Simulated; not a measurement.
# GdPd3 (Pm-3m): further runs, part 2 of 2

The steps go on from the part before.

## Step 3: Band structure, PBEsol, collinear spin, ferromagnetic start

input.yaml

```yaml
crystal:
  lattice:
    - [4.08, 0.0, 0.0]
    - [0.0, 4.08, 0.0]
    - [0.0, 0.0, 4.08]
  atoms:
    - { symbol: Gd, position: [0.0, 0.0, 0.0], spin: 7.0 }
    - { symbol: Pd, position: [0.5, 0.5, 0.0] }
    - { symbol: Pd, position: [0.5, 0.0, 0.5] }
    - { symbol: Pd, position: [0.0, 0.5, 0.5] }
hamiltonian:
  xc: pbesol
  pseudopotentials: { kind: paw }
magnetization:
  spin_polarized: true
kpoints:
  mp_grid: { grid: [7, 7, 7] }
  band_path:
    path:
      - [[0.0, 0.0, 0.0], [0.0, 0.5, 0.0], [0.5, 0.5, 0.0], [0.0, 0.0, 0.0], [0.5, 0.5, 0.5], [0.0, 0.5, 0.0]]
      - [[0.5, 0.5, 0.0], [0.5, 0.5, 0.5]]
    npoints: 14
scf:
  occupations: { method: fermi_dirac, width: 0.05 }
  n_extra_bands: 10
output:
  forces: true
  stress: true
  eigenvalues: true
  fatbands: true
  write_density: true
  write_potential: true
  elf: true
  volumetric_format: npy
```

Potentials or basis: built-in PAW.

On the command line:

```
$ dft run input.yaml --threads 2 --pin off --max-ram 5632MiB --backend cpu --events-out ev --progress --plain --runs-dir out
```

The program printed:

```text
Warning: the band count 46 (scf.n_extra_bands) hosts the net moment |M| = 7.0000 μB (N_el = 72) but caps the reachable moment at 2·n_bands − N_el = 20.0000 μB, below the 48 bands that the automatic rule leaves for it — a moment growing past the seed, or the majority channel's smearing tail, pins there with fewer empty majority states than that count leaves; raise or omit scf.n_extra_bands unless the cap is intended
Warning: RAYON_NUM_THREADS=2 ignored (pool sized by the plan → 2); use --threads N
[... 86 lines left out ...]
  k-point 2 ↑: bands = ["-65.1725", "-65.1530", "-65.1483", "-31.0086", "-31.0086", "-31.0062", "-30.9671", "-30.9671", "-30.9628", "-30.8056", "-30.7931", "-30.7931", "-25.3025", "-2.9059", "-2.8011", "-2.8011", "13.2923", "14.2309", "14.3378", "14.4922", "14.5948", "14.7679", "14.7679", "15.1200", "15.1200", "15.1330", "15.2395", "15.2395", "15.2471", "15.2614", "16.0041", "16.6947", "16.6947", "17.2587", "17.4580", "17.4580", "17.6531", "17.8037", "18.6391", "19.0610", "21.5154", "21.5154", "21.8180", "23.2970", "24.6833", "26.2244"]
  k-point 19 ↓: bands = ["-65.1567", "-65.1553", "-65.1553", "-31.0454", "-31.0440", "-31.0440", "-30.9530", "-30.9048", "-30.9048", "-30.9037", "-30.7504", "-30.7504", "-22.2664", "-0.7473", "-0.7355", "-0.7355", "14.1099", "14.1777", "14.1777", "14.5781", "15.8121", "15.8121", "15.9478", "16.4403", "16.5810", "16.5810", "16.7234", "16.7234", "18.0294", "18.0294", "18.3210", "18.5047", "20.0896", "20.2084", "20.2084", "20.3154", "20.3320", "20.3320", "20.5215", "20.9738", "21.2784", "21.2784", "21.6975", "21.6975", "22.5349", "25.6722"]
```

rho_z.tsv:

```text
# z_ang	rho[e/angstrom^3]	rho_spin[e/angstrom^3]
# format = dft-planar-average/11
# lattice	4.080000000	0.000000000	0.000000000
# lattice	0.000000000	4.080000000	0.000000000
# lattice	0.000000000	0.000000000	4.080000000
# sites	4
# site	64	0.000000000	0.000000000	0.000000000
# site	46	2.040000000	2.040000000	0.000000000
# site	46	2.040000000	0.000000000	2.040000000
# site	46	0.000000000	2.040000000	2.040000000
0.000000	1.965916e0	5.482574e-1
0.136000	1.871055e0	4.970668e-1
0.272000	1.606836e0	3.689870e-1
0.408000	1.236438e0	2.223536e-1
0.544000	8.566566e-1	1.087175e-1
0.680000	5.604995e-1	4.503047e-2
[... 22 lines left out ...]
3.808000	1.606836e0	3.689870e-1
3.944000	1.871055e0	4.970668e-1
```

It took 12 s on 2 threads of Intel Xeon Platinum 8375C at 2.90GHz (Ice Lake), shared host; peak memory 0.57 GiB.

Results:

```
Free energy            : -29951.3292 eV
Pressure               : -0.8 GPa
Band gap on the k mesh : none (metal or under the smearing width)
Net moment             : 7.05 μB per cell
Absolute moment        : 7.06 μB per cell
Site moments           : Gd +6.92; Pd +0.01 μB
```

Levels at the corners of the path, in eV from the Fermi level:
Spin up:
```
point  band 36  band 37  band 38  band 39  band 40  band 41  band 42  band 43
    Γ    -0.58    -0.12    -0.12    -0.12     3.55     3.55     3.74     3.74
    X    -1.62    -1.57    -1.56    -0.91    -0.12     2.03     2.03     2.72
    M    -1.80    -1.80    -1.47    -1.41    -1.05     2.08     2.08     2.88
    Γ    -0.58    -0.12    -0.12    -0.12     3.55     3.55     3.74     3.74
    R    -0.45    -0.45    -0.45     0.71     2.12     2.12     2.12     2.57
    X    -1.62    -1.57    -1.56    -0.91    -0.12     2.03     2.03     2.72
    M    -1.80    -1.80    -1.47    -1.41    -1.05     2.08     2.08     2.88
    R    -0.45    -0.45    -0.45     0.71     2.12     2.12     2.12     2.57
```
Spin down:
```tsv
point	band 28	band 29	band 30	band 31	band 32	band 33	band 34	band 35	band 36	band 37
Γ	-1.08	-0.58	-0.12	-0.12	-0.12	1.42	1.42	1.42	1.46	1.46
X	-1.78	-1.78	-1.63	-1.53	-0.99	-0.12	1.60	1.60	1.63	1.65
M	-2.14	-1.90	-1.90	-1.85	-1.41	-0.70	1.51	1.51	1.63	1.63
Γ	-1.08	-0.58	-0.12	-0.12	-0.12	1.42	1.42	1.42	1.46	1.46
R	-2.04	-0.45	-0.45	-0.45	0.27	1.39	1.39	1.39	1.55	1.55
X	-1.78	-1.78	-1.63	-1.53	-0.99	-0.12	1.60	1.60	1.63	1.65
M	-2.14	-1.90	-1.90	-1.85	-1.41	-0.70	1.51	1.51	1.63	1.63
R	-2.04	-0.45	-0.45	-0.45	0.27	1.39	1.39	1.39	1.55	1.55
```

Caveat: spin-orbit coupling is left out, which moves the levels of the heavy elements; without U or exact exchange the f levels are misplaced, which can shift volumes; the PAW data sets come from PBE, with cores solved anew for the run's functional, which leaves a small shift of forces and pressure. The state reached can hang on the start; a lower one may exist.

## Step 4: Band structure, PBE, non-collinear spin, ferromagnetic start, spin-orbit coupling

input.yaml, as its differences from that of step 3:

```diff
@@ -6,3 +6,3 @@
   atoms:
-    - { symbol: Gd, position: [0.0, 0.0, 0.0], spin: 7.0 }
+    - { symbol: Gd, position: [0.0, 0.0, 0.0], spin: 7.0, spin_axis: [4.95, 4.95, 0.0] }
     - { symbol: Pd, position: [0.5, 0.5, 0.0] }
@@ -11,8 +11,9 @@
 hamiltonian:
-  xc: pbesol
-  pseudopotentials: { kind: paw }
+  xc: pbe
+  pseudopotentials: { kind: paw_fr }
 magnetization:
-  spin_polarized: true
+  noncollinear: true
+  spin_orbit: true
 kpoints:
-  mp_grid: { grid: [7, 7, 7] }
+  mp_grid: { grid: [5, 5, 5] }
   band_path:
```

On the command line:

```
$ dft run input.yaml --threads 2 --pin off --max-ram 5632MiB --backend cpu --events-out ev --progress --plain --runs-dir out
```

Wall time 52 s (2 threads of AMD EPYC 9R45 (Zen 5), shared host); peak memory 0.98 GiB.

Results (log left out):

| Quantity | Value |
| --- | --- |
| Free energy | -30270.4042 eV |
| Pressure | 6.6 GPa |
| Band gap on the k mesh | none (metal or under the smearing width) |
| Net moment | 7.07 μB per cell |
| Absolute moment | 7.08 μB per cell |

Levels at the corners of the path, in eV from the Fermi level:
```csv
point,band 69,band 70,band 71,band 72,band 73,band 74
Γ,0.06,0.06,0.06,1.41,1.50,1.61
X,-1.30,-0.82,-0.76,0.01,0.01,1.57
M,-1.31,-1.22,-1.22,-0.86,-0.46,1.55
Γ,0.06,0.06,0.06,1.41,1.50,1.61
R,-0.27,0.51,0.96,1.44,1.50,1.63
X,-1.30,-0.82,-0.76,0.01,0.01,1.57
M,-1.31,-1.22,-1.22,-0.86,-0.46,1.55
R,-0.27,0.51,0.96,1.44,1.50,1.63
```

Moments on the atoms (μB; x, y, z):
```
Gd  4.68 4.68 0.00
Pd  0.01 0.01 0.00
Pd  0.01 0.01 0.00
Pd  0.01 0.01 0.00
```

Caveat: without U or exact exchange the f levels are misplaced, which can shift volumes; the thresholds are loose for stress.

## Step 5: Band structure, LDA, collinear spin, ferromagnetic start

input.yaml

```yaml
crystal:
  lattice:
    - [4.08, 0.0, 0.0]
    - [0.0, 4.08, 0.0]
    - [0.0, 0.0, 4.08]
  atoms:
    - { symbol: Gd, position: [0.0, 0.0, 0.0], spin: 7.0 }
    - { symbol: Pd, position: [0.5, 0.5, 0.0] }
    - { symbol: Pd, position: [0.5, 0.0, 0.5] }
    - { symbol: Pd, position: [0.0, 0.5, 0.5] }
hamiltonian:
  xc: lda
  pseudopotentials: { kind: paw }
magnetization:
  spin_polarized: true
kpoints:
  mp_grid: { grid: [7, 7, 7] }
  band_path:
    path:
      - [[0.0, 0.0, 0.0], [0.0, 0.5, 0.0], [0.5, 0.5, 0.0], [0.0, 0.0, 0.0], [0.5, 0.5, 0.5], [0.0, 0.5, 0.0]]
      - [[0.5, 0.5, 0.0], [0.5, 0.5, 0.5]]
    npoints: 14
scf:
  occupations: { method: fermi_dirac, width: 0.05 }
  n_extra_bands: 10
output:
  forces: true
  stress: true
  eigenvalues: true
  fatbands: true
```

On the command line:

```
$ dft run input.yaml --threads 2 --pin off --max-ram 5632MiB --backend cpu --events-out ev --progress --plain --runs-dir out
```

Run time: 5.3 s. Hardware: 2 threads of AMD EPYC 9R45 (Zen 5), shared host; peak memory 0.56 GiB.

The run converged. Its results:

```yaml
Free_energy: -29664.0636 eV
Pressure: -5.5 GPa
Band_gap_on_the_k_mesh: none (metal or under the smearing width)
Net_moment: 7.04 μB per cell
Absolute_moment: 7.05 μB per cell
Site_moments: Gd +6.91; Pd +0.01 μB
```

Levels at the corners of the path, in eV from the Fermi level:
Spin up:
| point | band 37 | band 38 | band 39 | band 40 | band 41 | band 42 |
| --- | --- | --- | --- | --- | --- | --- |
| Γ | -0.13 | -0.13 | -0.13 | 3.55 | 3.55 | 3.74 |
| X | -1.58 | -1.57 | -0.92 | -0.13 | 2.03 | 2.03 |
| M | -1.80 | -1.47 | -1.42 | -1.03 | 2.06 | 2.06 |
| Γ | -0.13 | -0.13 | -0.13 | 3.55 | 3.55 | 3.74 |
| R | -0.46 | -0.46 | 0.73 | 2.16 | 2.16 | 2.16 |
| X | -1.58 | -1.57 | -0.92 | -0.13 | 2.03 | 2.03 |
| M | -1.80 | -1.47 | -1.42 | -1.03 | 2.06 | 2.06 |
| R | -0.46 | -0.46 | 0.73 | 2.16 | 2.16 | 2.16 |
Spin down:
| point | band 28 | band 29 | band 30 | band 31 | band 32 | band 33 | band 34 | band 35 | band 36 | band 37 |
| --- | --- | --- | --- | --- | --- | --- | --- | --- | --- | --- |
| Γ | -1.08 | -0.58 | -0.12 | -0.12 | -0.12 | 1.29 | 1.29 | 1.29 | 1.32 | 1.32 |
| X | -1.79 | -1.79 | -1.64 | -1.54 | -0.99 | -0.12 | 1.46 | 1.46 | 1.50 | 1.51 |
| M | -2.14 | -1.91 | -1.91 | -1.86 | -1.41 | -0.69 | 1.38 | 1.38 | 1.49 | 1.49 |
| Γ | -1.08 | -0.58 | -0.12 | -0.12 | -0.12 | 1.29 | 1.29 | 1.29 | 1.32 | 1.32 |
| R | -2.04 | -0.45 | -0.45 | -0.45 | 0.25 | 1.27 | 1.27 | 1.27 | 1.41 | 1.41 |
| X | -1.79 | -1.79 | -1.64 | -1.54 | -0.99 | -0.12 | 1.46 | 1.46 | 1.50 | 1.51 |
| M | -2.14 | -1.91 | -1.91 | -1.86 | -1.41 | -0.69 | 1.38 | 1.38 | 1.49 | 1.49 |
| R | -2.04 | -0.45 | -0.45 | -0.45 | 0.25 | 1.27 | 1.27 | 1.27 | 1.41 | 1.41 |

Caveat: spin-orbit coupling is left out, which moves the levels of the heavy elements; without U or exact exchange the f levels are misplaced, which can shift volumes; the PAW data sets come from PBE, with cores solved anew for the run's functional, which leaves a small shift of forces and pressure.

## Step 6: The runs side by side

| level | spin | k mesh | gap on the mesh (eV) | pressure (GPa) | moment (μB) |
| --- | --- | --- | --- | --- | --- |
| LDA | non-collinear, ferromagnetic start, SOC | 5 × 5 × 5 | none | -5.8 | 7.06 |
| PBEsol | collinear, ferromagnetic start | 7 × 7 × 7 | none | -0.8 | 7.05 |
| PBE | non-collinear, ferromagnetic start, SOC | 5 × 5 × 5 | none | 6.6 | 7.07 |
| LDA | collinear, ferromagnetic start | 7 × 7 × 7 | none | -5.5 | 7.04 |

Alike in all rows: task band structure; potentials or basis built-in PAW; cell as given; cutoff (eV) 420; smearing fermi-dirac 0.05 eV.

The pressure there spans -5.8 GPa (LDA) to 6.6 GPa (PBE); a positive pressure means that this level wants a larger cell, a negative one a smaller.

Caveats: without U or exact exchange the f levels are misplaced, which can shift volumes; the PAW data sets come from PBE, with cores solved anew for the run's functional, which leaves a small shift of forces and pressure (some runs); the thresholds are loose for stress (some runs); spin-orbit coupling is left out, which moves the levels of the heavy elements (some runs).

Absolute energies hang on the potentials; compare differences alone.
